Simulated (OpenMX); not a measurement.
Cu3N under changes of volume

One of the cells (13.794 Å³/atom); the others are scaled copies at fixed shape and fractional positions:

```
Cu N
1.0
     3.80700    0.00000    0.00000
     0.00000    3.80700    0.00000
     0.00000    0.00000    3.80700
Cu N
3 1
Direct
  0.00000 0.00000 0.50000
  0.00000 0.50000 0.00000
  0.50000 0.00000 0.00000
  0.00000 0.00000 0.00000
```

- Program: OpenMX 3.8.5
- Functional: LDA
- Potentials or basis: OpenMX 2013 LDA set, Cu6.0H-s3p2d2, N6.0-s2p2d1, fixed grid of 50 × 50 × 50 points
- k mesh: 7 × 7 × 7
- Occupations: fermi-dirac, width 0.05 eV
- Spin: no spin polarisation

| volume (Å³/atom) | energy over the lowest point (meV/atom) | gap on the mesh (eV) |
| --- | --- | --- |
| 12.966 | 2.53 | 0.97 |
| 13.242 | 0.00 | 1.00 |
| 13.518 | 3.22 | 1.04 |
| 13.794 | 10.57 | 1.07 |
| 14.070 | 21.54 | 1.11 |
| 14.346 | 36.83 | 1.14 |
| 14.622 | ? | ? |

Task: What does the run at 14.622 Å³/atom give?

Result: Energy over the lowest point 54.96 meV/atom; gap on the mesh 1.10 eV.

Worked out: A Birch-Murnaghan fit of order 3 (a polynomial in V^(-2/3)) to the other rows has its minimum at 13.22 Å³/atom with B0 = V·E''(V) = 142 GPa and B' = 4.6. It gives 54.87 meV/atom at 14.622 Å³/atom, against the run's 54.96. A straight line through the other rows of the gap, of slope 1.71 eV per unit of ln V, extrapolates to 1.17 eV, against the run's 1.10.

Energies are extrapolated to zero smearing.

Caveats: an odd mesh through Γ misses points on the zone boundary, where band edges often lie; the basis of atomic orbitals isn't converged, which shifts pressures, moduli and gaps.

Run times: 7 timed runs behind this (LDA single point; inputs of 4 atoms) took 3.2 to 4 min of wall time each (median 3.7 min), on one thread of Intel Xeon 6975P-C (Granite Rapids). Launch command: `openmx Cu3N.dat -nt 1 > Cu3N.std`. The hosts were shared with other jobs.
